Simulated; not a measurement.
MoIr: reading a single point

```xyz
4
Lattice="4.4670 0.0000 0.0000 0.0000 2.7756 0.0000 0.0000 0.0000 4.8452" Properties=species:S:1:pos:R:3 pbc="T T T"
Ir    1.1167    1.3878    3.2317
Ir    3.3502    1.3878    1.6134
Mo    1.1167    0.0000    0.8091
Mo    3.3502    0.0000    4.0360
```

Single point with PBE, no spin polarisation. Cutoff 420 eV, PAW datasets, 8×12×7 Γ-centred k mesh, fermi-dirac filling (width 0.1 eV).

Problem. What does the stress say?

Solution. The pressure is -1.2 GPa (compression positive), so with the atoms held at these fractions the cell would first shrink. The principal stresses -1.7, -1.6, -0.3 GPa differ, so its shape would change too.

Problem. Is it stable against the elements?

Solution. -0.33 eV an atom against the elements' usual phases (free molecules for gases, crystals otherwise, with no correction for O₂ or N₂), so it is bound against them; other compounds may still compete. Relaxing would lower it.

Problem. What do density and ELF say about some of the short contacts?

Solution. Ir–Mo at 2.75 Å: least valence density 0.40 e/Å³ and ELF 0.33 there. Ir–Ir at 2.76 Å: least valence density 0.42 e/Å³ and ELF 0.35 there. Mo–Mo at 2.76 Å: least valence density 0.37 e/Å³ and ELF 0.35 there. These are pseudo-fields; inside the PAW spheres they differ from the all-electron ones.

Problem. Metal or insulator?

Solution. It is a metal, with about 3.1 states/eV a cell as the mean within 0.25 eV of the Fermi level, mostly Mo d (54 %) and Ir d (34 %).

Problem. Which element gives electrons and which takes them?

Solution. Bader charges in e: Mo +0.78, Ir -0.78. In the mean Mo gives up most and Ir takes most.

Problem. Which atom feels the largest force, and which way?

Solution. The largest is on Ir1 (and as large on other atoms): 0.63 eV/Å, components (0.00, 0.00, 0.63). It makes 73° with the line to a nearest neighbour, Mo4 at 2.75 Å.

Origin: a database entry at a rescaled volume.

The run behind this (4 atoms in its input) took 28 s on one thread (processor not recorded). The program was a development build.
